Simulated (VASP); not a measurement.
Input of a VASP 6.6.1 run:

INCAR

```
PREC = Accurate
ENCUT = 630
EDIFF = 1E-6
ISMEAR = -1
SIGMA = 0.05
LREAL = False
LASPH = True
NELM = 60
ALGO = Normal
ISIF = 3
LWAVE = False
LCHARG = False
GGA = PE
IBRION = 2
NSW = 40
EDIFFG = -0.005
```

KPOINTS

```
regular mesh
0
Gamma
  8 8 8
```

File POSCAR:

```
HgS
1.0
    0.0000000000      2.9258500000      2.9258500000
    2.9258500000      0.0000000000      2.9258500000
    2.9258500000      2.9258500000      0.0000000000
Hg S
1 1
Direct
    0.0000000000      0.0000000000      0.0000000000
    0.7500000000      0.7500000000      0.7500000000
```

Potentials or basis: VASP PAW PBE potentials, release 64 (Hg_sv_GW, S_GW).

Run with:

```bash
$ cat potpaw_PBE.64/Hg_sv_GW/POTCAR potpaw_PBE.64/S_GW/POTCAR > POTCAR
$ mpirun -np 1 vasp_std > vasp.out
```

(1) What does it give for the band gap on the k mesh?

(2) Estimate the relaxed cell.

(3) Predict the relaxed volume.

(4) Predict the space group after relaxing (to 0.05 Å).

Answers

(1) none (metal or under the smearing width).

(2) a = 4.238 Å, b = 4.238 Å, c = 4.238 Å, α = 60.00°, β = 60.00°, γ = 60.00°.

(3) 26.91 Å³/atom.

(4) F-43m (No. 216).

Timing: the PBE cell relaxation behind this (2 atoms in its input) took 3.2 min of wall time on one MPI rank of AMD EPYC 7R43 (Zen 3). The host was shared, so the time is rough.
